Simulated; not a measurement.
## Zn2In2S5, one structure, two calculations

Cell: a computed structure from the Materials Project (it need not be an observed phase), atoms as given.

Space group P6_3mc (No. 186); a = 3.9214, c = 31.0452 Å, γ = 120.00°.

| site | Wyckoff | site symmetry | x | y | z |
| --- | --- | --- | --- | --- | --- |
| Zn1 | 2b | 3m. | 0.6667 | 0.3333 | 0.8091 |
| Zn3 | 2b | 3m. | 0.3333 | 0.6667 | 0.5653 |
| In5 | 2b | 3m. | 0.6667 | 0.3333 | 0.4179 |
| In6 | 2a | 3m. | 0.0000 | 0.0000 | 0.6885 |
| S9 | 2b | 3m. | 0.3333 | 0.6667 | 0.8370 |
| S10 | 2b | 3m. | 0.6667 | 0.3333 | 0.5452 |
| S11 | 2b | 3m. | 0.6667 | 0.3333 | 0.9515 |
| S12 | 2b | 3m. | 0.6667 | 0.3333 | 0.7367 |
| S13 | 2b | 3m. | 0.3333 | 0.6667 | 0.6468 |

One atom of each set is listed.

First run. Method: Kohn–Sham DFT, PBE, plane waves and PAW, scalar-relativistic, 420 eV cutoff, Γ-centred 8×8×1 k-points, Fermi–Dirac smearing 0.02 eV.

```
site  V_zz (10²¹ V/m²)     η
 Zn1             -4.65  0.00
 Zn3              5.76  0.00
 In5             -0.72  0.00
 In6              3.55  0.00
  S9              4.98  0.00
 S10             -6.66  0.00
 S11             -5.24  0.00
 S12              5.73  0.00
 S13             -1.59  0.00
```

Second run. The same atoms and settings, except that the mesh is 10×10×2 and the Fermi–Dirac smearing is 0.05 eV.

(1) What does the second run give?

## Answers

(1) 

```csv
site,V_zz,η,change of V_zz
Zn1,-4.65,0.00,0.00
Zn3,5.83,0.00,+0.07
In5,-0.72,0.00,0.00
In6,3.56,0.00,+0.01
S9,4.98,0.00,0.00
S10,-6.47,0.00,+0.19
S11,-5.17,0.00,+0.07
S12,5.73,0.00,0.00
S13,-1.59,0.00,0.00
```

The largest change of V_zz is on S10, from -6.66 to -6.47. In per cent, |V_zz| changes by 0 to +1 on Zn, 0 on In, -3 to 0 on S (all sites that start above 2).

Without spin–orbit coupling (the program notes it for In) the gradients can shift by some per cent, and by up to a factor of two, as the program warns. Semilocal functionals make gaps too small and can close them, so the real compound need not be a metal.

Timing: of two timed runs behind this (inputs of 18 atoms), the shorter took 69 s of wall time and the longer 3.4 min, on one thread of Arm Neoverse V2. Launch command: `dft run input.yaml --threads 1 --pin off --max-ram 2560MiB --backend cpu --events-out ev --progress --plain --runs-dir out`. The hosts were shared, so the times are rough. The program was a development build.
